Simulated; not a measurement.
# InSe (R3m): settings compared, part 2 of 2

The steps go on from the part before.

## 4. Single point, BLYP, 27.48 Å³/atom (volume scaled by 0.94)

Input file input.yaml:

```yaml
crystal:
  lattice:
    - [1.9591722174, 1.1311286071, 8.2677067576]
    - [-1.9591722174, 1.1311286071, 8.2677067576]
    - [0.0, -2.2622572143, 8.2677067576]
  atoms:
    - { symbol: In, position: [0.8886, 0.8886, 0.8886] }
    - { symbol: In, position: [0.0, 0.0, 0.0] }
    - { symbol: Se, position: [0.1719, 0.1719, 0.1719] }
    - { symbol: Se, position: [0.3835, 0.3835, 0.3835] }
hamiltonian:
  xc: blyp
  pseudopotentials: { kind: paw }
kpoints:
  mp_grid: { grid: [8, 8, 8] }
scf:
  occupations: { method: fermi_dirac, width: 0.05 }
output:
  forces: true
  stress: true
  eigenvalues: true
```

Potentials or basis: built-in PAW.

The run is started by

```sh
dft run input.yaml --threads 2 --pin off --max-ram 5120MiB --backend cpu --events-out ev --progress --plain --runs-dir out
```

The log of the run:

```text
Warning: RAYON_NUM_THREADS=2 ignored (pool sized by the plan → 2); use --threads N
basis.fft_grid_basis auto: the FFT boxes are laid along the combinations [[1, 0, -1], [0, 1, -1], [0, 0, 1]] of the cell's own vectors, 3.918, 3.918 and 8.572 Å long. The dense box has 27×27×60 points. Along the cell's own vectors, as sized, it would have 60×60×60, 4.94 times as many. Of the 6 symmetry operations that the crystal satisfies within crystal.symmetry.tolerance (time reversal apart; of a slab, those that keep its plane) the dense box along the cell's own vectors carries 6, and the one as laid loses 4 of those. basis.fft_grid_basis: typed keeps the cell's own vectors: state it where this run's energies or levels are differenced outside the engine with another run's, or held beside a run that keeps those vectors.
Engine: dft, aarch64-unknown-linux-gnu
Pseudopotentials: kind: paw
Pseudopotential: In, paw, valence charge 13, recommended cutoff 420 eV (normal), In.paw
Pseudopotential: Se, paw, valence charge 16, recommended cutoff 420 eV (normal), Se.paw
Functional definition: BLYP
  parameter beta = 0.0042
  parameter a = 0.04918
  parameter b = 0.132
  parameter c = 0.2533
  parameter d = 0.349
  exchange = b88_x(beta = beta)
  correlation = lyp_c(a = a, b = b, c = c, d = d)
Crystal: 4 atoms, lattice volume = 109.931 Å³
Basis set: ecut = 420 eV, 2175 PW (Γ), FFT grids on a1−a3, a2−a3, a3, exchange–correlation on 54×54×120 points (8 copies of the dense FFT grid, shifted against one another)
Bands: 35, of which v1, the nominal top of the filled ones, is band 29 counted from 1 (28 counted from 0)
Symmetry: 6 space group operations
Space group: R3m (ITA 160), of the structure as read, at distance tolerance 4.8e-5 Å
k-points: 65 of 512 (time reversal used)
Non-local potential: In, projectors of the file, l = 0: 2, l = 1: 2, l = 2: 2, l = 3: 2
Non-local potential: Se, projectors of the file, l = 0: 2, l = 1: 2, l = 2: 3, l = 3: 1
PAW form: soft (Blöchl's): semilocal exchange-correlation on the pseudo side does not see the compensation charge
PAW frozen core: In, regenerated for the run's functional, and the local potential with it (the file was generated under x = pbe(κ = 0.804, μ = 0.2195149727645171), c = pbe(β = 0.06672455060314922))
PAW frozen core: Se, regenerated for the run's functional, and the local potential with it (the file was generated under x = pbe(κ = 0.804, μ = 0.2195149727645171), c = pbe(β = 0.06672455060314922))
PAW one-centre angular grid: In, 590 points (default); XC on 64 Gauss nodes
PAW one-centre angular grid: Se, 590 points (default); XC on 64 Gauss nodes
Initial density: superposition of atomic densities (neutral atoms: chi_scale 0, normalization atom), corrected by the library's trained network
Initial wavefunctions: pseudopotential atomic-orbital guess
Functional: x = b88, c = lyp
SCF iter   1: F=—  HF=-22189.711954 eV  |F-HF|=—  |Δ(HF+E_count)|=         —  Δρ=5.14e-3  dr2=2.30e-2  ethr=1.77e-3  ⟨swp⟩=6.7  Hψ=9905  notcnv=0
preconditioner: auto → Resta (q_TF=auto, 2.453 Å⁻¹)  ε∞=3.3  [insulator: Δε(μ)=0.576 eV  Ē_g=14.310 eV  σ=0.050 eV  W_gap=0.99  n_scr=30 (ndim 8)  ℏωp=21.8 eV  f_vac=0.066  D(μ)=0.00/eV (n_scr^D=0)  ε∞_Penn≈3.3]
SCF iter   2: F=—  HF=-22189.707050 eV  |F-HF|=—  |Δ(HF+E_count)|=   4.90e-3  Δρ=2.30e-3  dr2=4.73e-3  ethr=3.96e-5  ⟨swp⟩=2.8  Hψ=4529  notcnv=0  defer=14
SCF iter   3: F=—  HF=-22189.706181 eV  |F-HF|=—  |Δ(HF+E_count)|=   8.68e-4  Δρ=7.36e-4  dr2=9.14e-4  ethr=8.16e-6  ⟨swp⟩=2.0  Hψ=4087  notcnv=0  defer=2
automatic band count: iteration 3 solves 34 bands in place of 35: the levels show a gap, and the empty bands left out lie too high to hold charge; the band table lists the bands solved (type scf.n_extra_bands for more)
SCF iter   4: F=—  HF=-22189.705977 eV  |F-HF|=—  |Δ(HF+E_count)|=   2.04e-4  Δρ=2.10e-4  dr2=5.87e-5  ethr=1.58e-6  ⟨swp⟩=2.0  Hψ=3980  notcnv=0  defer=2
SCF iter   5: F=—  HF=-22189.705993 eV  |F-HF|=—  |Δ(HF+E_count)|=   1.63e-5  Δρ=4.67e-5  dr2=2.53e-6  ethr=1.01e-7  ⟨swp⟩=2.8  Hψ=3853  notcnv=0  defer=2
SCF iter   6: F=—  HF=-22189.705995 eV  |F-HF|=—  |Δ(HF+E_count)|=   1.37e-6  Δρ=1.36e-5  dr2=2.63e-7  ethr=4.36e-9  ⟨swp⟩=2.0  Hψ=3957  notcnv=0  defer=2
SCF iter   7: F=-22189.705995 eV  HF=-22189.705995 eV  |F-HF|=7.32e-9  |Δ(HF+E_count)|=   2.40e-7  Δρ=4.20e-6  dr2=3.65e-8  ethr=1.72e-10  ⟨swp⟩=5.8  Hψ=9316  notcnv=0
SCF 1 converged in 7 iterations: F = -22189.705995 eV  dr2 = 3.65e-8
SCF converged after 7 iterations
Free energy (F): -22189.705995 eV
Harris-Foulkes:  -22189.705995 eV  (|F-HF|=7.32e-9)
Internal energy: -22189.705982 eV  (E = F + TS)
E sigma→0 (E₀):  -22189.705988 eV
Entropy (-TS):   -0.000013 eV (-0.003 meV/atom)
Fermi energy:    8.805000 eV
--- Per-component energies (eV) ---
  E_band       = -850.267736
  E_kinetic    = 730.854956
  E_local      = -7736.931025  (includes V_loc(G=0)·N_el)
  E_nonlocal   = -466.958087
  E_hartree    = 3587.164764
  E_xc         = -634.788631
  E_vxc        = -389.893943  (∫ρ·V_xc dr)
  E_paw        = -12193.201178  (= ΣΔE_a)
  E_vpaw       = -161.670178  (= ΣTr[D̂ρ^β])
  E_aug_tail   = -0.001145  (compensation charges beyond the density's cutoff)
  E_ewald      = -5475.990082
  E_core_change = 0.144447  (= ΣΔE_core)
  E_smearing   = -0.000013  (= −TS)
  E_closure    = -0.000000  (closes the sum)
  Σ components = -22189.705995   (vs F -22189.705995, Δ=0.00e0)
--- Forces (eV/Å), atoms counted from 1 ---
  atom   1  In     0.00000000    -0.00000000     0.71986704
  atom   2  In    -0.00000000     0.00000000    -0.71199890
  atom   3  Se     0.00000000     0.00000000    -0.93012413
  atom   4  Se     0.00000000    -0.00000000     0.92221993
  max |Σ_I F_I| component: 3.61e-5 eV/Å
--- Stress (GPa, compression-positive) ---
       10.930396       0.000000       0.000000
        0.000000      10.930396       0.000000
       -0.000000       0.000000       8.146609
  P = ⅓ Tr σ = 10.0025 GPa (100.025 kbar)
--- Band table (eV; the first three rows and the last of 65) ---
  k-point 0: bands = ["-39.0469", "-39.0469", "-39.0391", "-39.0391", "-39.0152", "-39.0152", "-39.0092", "-39.0092", "-39.0028", "-38.9974", "-6.4899", "-6.2869", "-6.2869", "-6.2008", "-6.2008", "-6.1724", "-6.1724", "-6.0250", "-5.9780", "-5.9780", "-5.4472", "-4.9606", "1.9088", "5.0025", "6.8693", "7.1477", "7.1477", "7.2483", "7.2483", "10.3350", "10.8031", "12.9657", "12.9657", "13.8513"]
  k-point 1: bands = ["-39.0468", "-39.0468", "-39.0391", "-39.0391", "-39.0152", "-39.0152", "-39.0092", "-39.0092", "-39.0027", "-38.9974", "-6.5027", "-6.3593", "-6.3003", "-6.2825", "-6.1871", "-6.1776", "-6.1640", "-6.0297", "-5.9796", "-5.9250", "-5.2341", "-4.7946", "2.0336", "4.7082", "6.0956", "6.7238", "6.9329", "7.0685", "7.3041", "10.6954", "11.4777", "12.3237", "13.1343", "13.4580"]
  k-point 2: bands = ["-39.0468", "-39.0467", "-39.0391", "-39.0389", "-39.0152", "-39.0152", "-39.0093", "-39.0092", "-39.0027", "-38.9973", "-6.5849", "-6.4514", "-6.4078", "-6.2771", "-6.1905", "-6.1544", "-6.1381", "-6.0422", "-5.9830", "-5.8595", "-4.7533", "-4.3912", "2.2600", "3.8562", "4.8145", "6.3513", "6.5081", "6.6549", "7.4124", "10.6073", "10.8281", "12.6596", "12.9590", "13.3799"]
  k-point 64: bands = ["-39.0469", "-39.0469", "-39.0391", "-39.0391", "-39.0152", "-39.0152", "-39.0092", "-39.0092", "-39.0028", "-38.9974", "-6.4885", "-6.2872", "-6.2872", "-6.2006", "-6.2006", "-6.1725", "-6.1725", "-6.0489", "-5.9779", "-5.9779", "-5.2359", "-5.1704", "2.3230", "3.9479", "7.0705", "7.0705", "7.3332", "7.3332", "8.5178", "9.0730", "10.8160", "12.8745", "12.8745", "14.2542"]
```

Run time: 9.1 s. Hardware: 2 threads of Arm Neoverse V2, shared host; peak memory 0.46 GiB.

What came out:

- Free energy: -22189.7060 eV
- Pressure: 10.0 GPa
- Largest force: 0.930 eV/Å
- Band gap on the k mesh: 0.56 eV, direct

Caveat: spin-orbit coupling is left out, which moves the levels of the heavy elements; the PAW data sets come from PBE, with cores solved anew for the run's functional, which leaves a small shift of forces and pressure.

## 5. Single point, BLYP, 28.07 Å³/atom (volume scaled by 0.96)

input.yaml, as its differences from that of step 4:

```diff
@@ -2,5 +2,5 @@
   lattice:
-    - [1.9591722174, 1.1311286071, 8.2677067576]
-    - [-1.9591722174, 1.1311286071, 8.2677067576]
-    - [0.0, -2.2622572143, 8.2677067576]
+    - [1.9729696595, 1.139094564, 8.3259319629]
+    - [-1.9729696595, 1.139094564, 8.3259319629]
+    - [0.0, -2.278189128, 8.3259319629]
   atoms:
@@ -21 +21,5 @@
   eigenvalues: true
+  write_density: true
+  write_potential: true
+  elf: true
+  volumetric_format: npy
```

The run is started by

```sh
dft run input.yaml --threads 2 --pin off --max-ram 5120MiB --backend cpu --events-out ev --progress --plain --runs-dir out
```

It took 14 s on 2 threads of Arm Neoverse V2, shared host; peak memory 0.48 GiB.

It converged, with:

```
Free energy            : -22189.8401 eV
Pressure               : 8.4 GPa
Largest force          : 0.742 eV/Å
Band gap on the k mesh : 0.49 eV, direct
```

Caveat: spin-orbit coupling is left out, which moves the levels of the heavy elements; the PAW data sets come from PBE, with cores solved anew for the run's functional, which leaves a small shift of forces and pressure.

## 6. Single point, BLYP, 28.65 Å³/atom (volume scaled by 0.98)

input.yaml, as its differences from that of step 5:

```diff
@@ -2,5 +2,5 @@
   lattice:
-    - [1.9729696595, 1.139094564, 8.3259319629]
-    - [-1.9729696595, 1.139094564, 8.3259319629]
-    - [0.0, -2.278189128, 8.3259319629]
+    - [1.9865767768, 1.1469506368, 8.3833539979]
+    - [-1.9865767768, 1.1469506368, 8.3833539979]
+    - [0.0, -2.2939012737, 8.3833539979]
   atoms:
```

Potentials or basis: built-in PAW.

The run is started by

```sh
dft run input.yaml --threads 2 --pin off --max-ram 5120MiB --backend cpu --events-out ev --progress --plain --runs-dir out
```

Wall time 14 s (2 threads of Arm Neoverse V2, shared host); peak memory 0.48 GiB.

It converged, with:

- Free energy: -22189.9521 eV
- Pressure: 7.0 GPa
- Largest force: 0.568 eV/Å
- Band gap on the k mesh: 0.43 eV, direct

Caveat: spin-orbit coupling is left out, which moves the levels of the heavy elements; the PAW data sets come from PBE, with cores solved anew for the run's functional, which leaves a small shift of forces and pressure.

## 7. Single point, BLYP, 29.24 Å³/atom

input.yaml, as its differences from that of step 6:

```diff
@@ -2,5 +2,5 @@
   lattice:
-    - [1.9865767768, 1.1469506368, 8.3833539979]
-    - [-1.9865767768, 1.1469506368, 8.3833539979]
-    - [0.0, -2.2939012737, 8.3833539979]
+    - [2.0, 1.1547005384, 8.44]
+    - [-2.0, 1.1547005384, 8.44]
+    - [0.0, -2.3094010768, 8.44]
   atoms:
@@ -21,5 +21 @@
   eigenvalues: true
-  write_density: true
-  write_potential: true
-  elf: true
-  volumetric_format: npy
```

The run is started by

```sh
dft run input.yaml --threads 2 --pin off --max-ram 5120MiB --backend cpu --events-out ev --progress --plain --runs-dir out
```

Run time: 9 s. Hardware: 2 threads of Arm Neoverse V2, shared host; peak memory 0.47 GiB.

The run converged. Its results:

```
Free energy            : -22190.0440 eV
Pressure               : 5.7 GPa
Largest force          : 0.436 eV/Å
Band gap on the k mesh : 0.37 eV, direct
```

Caveat: spin-orbit coupling is left out, which moves the levels of the heavy elements; the PAW data sets come from PBE, with cores solved anew for the run's functional, which leaves a small shift of forces and pressure.

## 8. Single point, BLYP, 29.82 Å³/atom (volume scaled by 1.02)

input.yaml, as its differences from that of step 7:

```diff
@@ -2,5 +2,5 @@
   lattice:
-    - [2.0, 1.1547005384, 8.44]
-    - [-2.0, 1.1547005384, 8.44]
-    - [0.0, -2.3094010768, 8.44]
+    - [2.0132454191, 1.1623477847, 8.4958956687]
+    - [-2.0132454191, 1.1623477847, 8.4958956687]
+    - [0.0, -2.3246955694, 8.4958956687]
   atoms:
```

The run is started by

```sh
dft run input.yaml --threads 2 --pin off --max-ram 5120MiB --backend cpu --events-out ev --progress --plain --runs-dir out
```

Wall time 9.2 s (2 threads of Arm Neoverse V2, shared host); peak memory 0.47 GiB.

The run converged. Its results:

- Free energy: -22190.1180 eV
- Pressure: 4.5 GPa
- Largest force: 0.352 eV/Å
- Band gap on the k mesh: 0.32 eV, direct

Caveat: spin-orbit coupling is left out, which moves the levels of the heavy elements; the PAW data sets come from PBE, with cores solved anew for the run's functional, which leaves a small shift of forces and pressure.

## 9. Single point, BLYP, 30.41 Å³/atom (volume scaled by 1.04)

input.yaml, as its differences from that of step 8:

```diff
@@ -2,5 +2,5 @@
   lattice:
-    - [2.0132454191, 1.1623477847, 8.4958956687]
-    - [-2.0132454191, 1.1623477847, 8.4958956687]
-    - [0.0, -2.3246955694, 8.4958956687]
+    - [2.0263188076, 1.1698957091, 8.5510653682]
+    - [-2.0263188076, 1.1698957091, 8.5510653682]
+    - [0.0, -2.3397914182, 8.5510653682]
   atoms:
```

Potentials or basis: built-in PAW.

The run is started by

```sh
dft run input.yaml --threads 2 --pin off --max-ram 5120MiB --backend cpu --events-out ev --progress --plain --runs-dir out
```

Wall time 9.4 s (2 threads of Arm Neoverse V2, shared host); peak memory 0.48 GiB.

The run converged. Its results:

* Free energy: -22190.1759 eV
* Pressure: 3.4 GPa
* Largest force: 0.273 eV/Å
* Band gap on the k mesh: 0.27 eV, direct

Caveat: spin-orbit coupling is left out, which moves the levels of the heavy elements; the PAW data sets come from PBE, with cores solved anew for the run's functional, which leaves a small shift of forces and pressure.

## 10. Single point, BLYP, 30.99 Å³/atom (volume scaled by 1.06)

input.yaml, as its differences from that of step 9:

```diff
@@ -2,5 +2,5 @@
   lattice:
-    - [2.0263188076, 1.1698957091, 8.5510653682]
-    - [-2.0263188076, 1.1698957091, 8.5510653682]
-    - [0.0, -2.3397914182, 8.5510653682]
+    - [2.0392256448, 1.177347475, 8.6055322212]
+    - [-2.0392256448, 1.177347475, 8.6055322212]
+    - [0.0, -2.35469495, 8.6055322212]
   atoms:
```

The run is started by

```sh
dft run input.yaml --threads 2 --pin off --max-ram 5120MiB --backend cpu --events-out ev --progress --plain --runs-dir out
```

Wall time 9.7 s (2 threads of Arm Neoverse V2, shared host); peak memory 0.48 GiB.

The run converged. Its results:

```
Free energy            : -22190.2192 eV
Pressure               : 2.5 GPa
Largest force          : 0.198 eV/Å
Band gap on the k mesh : 0.23 eV, direct
```

Caveat: spin-orbit coupling is left out, which moves the levels of the heavy elements; the PAW data sets come from PBE, with cores solved anew for the run's functional, which leaves a small shift of forces and pressure.

## 11. Equation of state, BLYP

This step only gathers the single runs of the series.

What came out:

* Equilibrium volume: 32.91 Å³/atom (rough: see the caveat)
* Bulk modulus at fixed shape and positions: 36 GPa (rough)

Energy against volume, from the lowest point:
| volume (Å³/atom) | energy (meV/atom) |
| --- | --- |
| 27.483 | 128.30 |
| 28.068 | 94.77 |
| 28.652 | 66.78 |
| 29.237 | 43.79 |
| 29.822 | 25.29 |
| 30.406 | 10.83 |
| 30.991 | 0.00 |

Caveat: the potentials were made for another functional, which shifts forces and pressure; the minimum lies near or beyond the end of the volumes run; the cell was scaled at fixed shape and fractional positions, which overstates the stiffness of a crystal with free parameters, most of all of layers and chains.

## 12. Summary

```csv
task,level,points for each segment of the path,gap on the mesh (eV),pressure (GPa),largest force (eV/Å)
band structure,LDA,14,0.22,-1.5,0.24
band structure,RPBE,14,0.58,4.5,0.40
equation of state,BLYP,-,-,-,-
```

Alike in all rows: potentials or basis built-in PAW; no spin polarisation; cell as given; k mesh 8 × 8 × 8; cutoff (eV) 420; smearing fermi-dirac 0.05 eV.

Caveats: spin-orbit coupling is left out, which moves the levels of the heavy elements (some runs); the PAW data sets come from PBE, with cores solved anew for the run's functional, which leaves a small shift of forces and pressure (some runs); the potentials were made for another functional, which shifts forces and pressure (some runs); the minimum lies near or beyond the end of the volumes run (some runs); the cell was scaled at fixed shape and fractional positions, which overstates the stiffness of a crystal with free parameters, most of all of layers and chains (some runs).

Absolute energies hang on the potentials; compare differences alone.

## 13. Comparison with measurements

Step 2. A measured gap of InSe is 1.25 eV (300 K; “The Interaction of Hydrogen with the van der Waals Crystal γ-InSe”, 2020, pmc:7321205); the calculated 0.22 eV misses it by -1.03 eV. So large a miss can be the level of theory's own, or it may mean another phase, state or a wrong row. Spin-orbit coupling on In, Se is left out. The value is that of LDA, without temperature or zero-point motion. Semilocal functionals fall short of measured gaps as a rule.

Step 3. Measured gap of InSe: 1.25 eV (300 K; “The Interaction of Hydrogen with the van der Waals Crystal γ-InSe”, 2020, pmc:7321205). This calculation gives 0.58 eV (-0.67 eV). Spin-orbit coupling on In, Se is left out. The value is that of RPBE, without temperature or zero-point motion. Semilocal functionals fall short of measured gaps as a rule.
